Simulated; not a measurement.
Runs of the program on GaAs. Symmetry: Pmm2, No. 25, orthorhombic system. Conventional cell: a = 2.675 Å, b = 5.269 Å, c = 2.822 Å, α = 90.00°, β = 90.00°, γ = 90.00°. As (site symmetry mm2) is surrounded by 4 As at 2.68 to 2.82 Å and 2 Ga at 2.82 Å. Ga (site symmetry mm2) has 4 Ga at 2.68 to 2.82 Å and 2 As at 2.82 Å as nearest neighbours. Measurements of this composition are mostly on another form, of space group No. 216.

| task | level | spin | cell | k mesh | smearing | points for each segment of the path | gap on the mesh (eV) | pressure (GPa) | largest force (eV/Å) |
| --- | --- | --- | --- | --- | --- | --- | --- | --- | --- |
| relaxation of cell and atoms | PBEsol | off | relaxed | 10 × 5 × 9 | fermi-dirac 0.05 eV | - | none | 0.0 | - |
| band structure | PBE | off | as given | 10 × 5 × 9 | fermi-dirac 0.05 eV | 14 | none | (a) | 0.06 |
| band structure | LDA | off | as given | 10 × 5 × 9 | fermi-dirac 0.05 eV | 14 | none | (b) | 0.10 |
| single point | PBE | off | as given | 10 × 5 × 9 | gaussian 0.011 eV | - | - | 0.0 | 0.06 |
| band structure | PBE | SOC, no magnetisation | as given | 7 × 4 × 7 | fermi-dirac 0.05 eV | 14 | none | 0.1 | 0.01 |

Alike in all rows: potentials or basis built-in PAW; cutoff (eV) 420.

Fill in the values left out.

(a) -0.1; (b) -5.2.

Caveats: the PAW data sets come from PBE, with cores solved anew for the run's functional, which leaves a small shift of forces and pressure (some runs); the plane-wave basis is chosen anew once the cell has moved, so the energies of steps on either side of that aren't comparable (some runs).

A k mesh can miss the band edges, and rows without SOC leave out spin-orbit coupling on As, Ga.

A gap of «none» marks a metal or a gap under the smearing width.

Wall-clock times with 2 atoms in the input: PBE single point, 2.5 s; PBE band structure, 4.2 s; LDA band structure, 5.7 s; PBE band structure with spin-orbit coupling, 12 s; PBEsol cell relaxation, 22 s. They ran on 2 threads of Intel Xeon Platinum 8488C (Sapphire Rapids). Launch command: `dft run input.yaml --threads 2 --pin off --max-ram 5632MiB --backend cpu --events-out ev --progress --plain --runs-dir out`. This isn't a like-for-like benchmark. The hosts were shared with other jobs. The program was a development build.
